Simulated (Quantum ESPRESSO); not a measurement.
Sr2SnO4 under changes of volume

One of the cells (14.586 Å³/atom); the others are scaled copies at fixed shape and fractional positions:

```
Sn Sr O
1.0
    -2.01850    2.01850    6.26500
     2.01850   -2.01850    6.26500
     2.01850    2.01850   -6.26500
Sn Sr O
1 2 4
Cartesian
  0.0000 0.0000 0.0000
  0.0000 0.0000 8.1069
  0.0000 0.0000 4.4231
  0.0000 2.0185 0.0000
  2.0185 0.0000 0.0000
  0.0000 0.0000 10.6129
  0.0000 0.0000 1.9171
```

* Program: Quantum ESPRESSO 7.5
* Functional: LDA
* Potentials or basis: GBRV 1.5 LDA
* Cutoff: 925 eV
* Density cutoff: 7401 eV
* k mesh: 6 × 6 × 6
* Occupations: fermi-dirac, width 0.05 eV
* Spin: no spin polarisation

```tsv
volume (Å³/atom)	energy over the lowest point (meV/atom)	pressure (GPa)	gap on the mesh (eV)
13.711	42.25	12.8	3.73
14.003	22.30	8.9	3.54
14.294	9.07	5.5	3.37
14.586	?	?	?
14.878	0.00	-0.4	3.02
15.170	2.98	-2.9	2.85
15.461	10.26	-5.2	2.69
```

Problem. What does the run at 14.586 Å³/atom give?

Solution. Energy over the lowest point 1.85 meV/atom; pressure 2.4 GPa; gap on the mesh 3.19 eV.

Worked out: A Birch-Murnaghan fit of order 3 (a polynomial in V^(-2/3)) to the other rows has its minimum at 14.84 Å³/atom with B0 = V·E''(V) = 137 GPa and B' = 4.6 at fixed shape and positions, which overstates the stiffness. It gives 1.84 meV/atom at 14.586 Å³/atom, against the run's 1.85, and -dE/dV = 2.4 GPa, against 2.4. A straight line through the other rows of the gap, of slope -8.65 eV per unit of ln V, gives 3.19 eV, against the run's 3.19.

Energies are extrapolated to zero smearing.

Caveats: spin-orbit coupling is left out, which moves the levels of the heavy elements.

A mesh can miss the band edges.

Run times: 7 timed runs behind this (LDA single point; inputs of 7 atoms) took 2.9 to 5.6 min of wall time each (median 4.1 min), on 2 MPI ranks of AMD EPYC 7R43 (Zen 3). Launch command: `OMP_NUM_THREADS=1 mpirun -n 2 pw.x -nk 2 -in pw.in > pw.out`. The hosts were shared with other jobs.
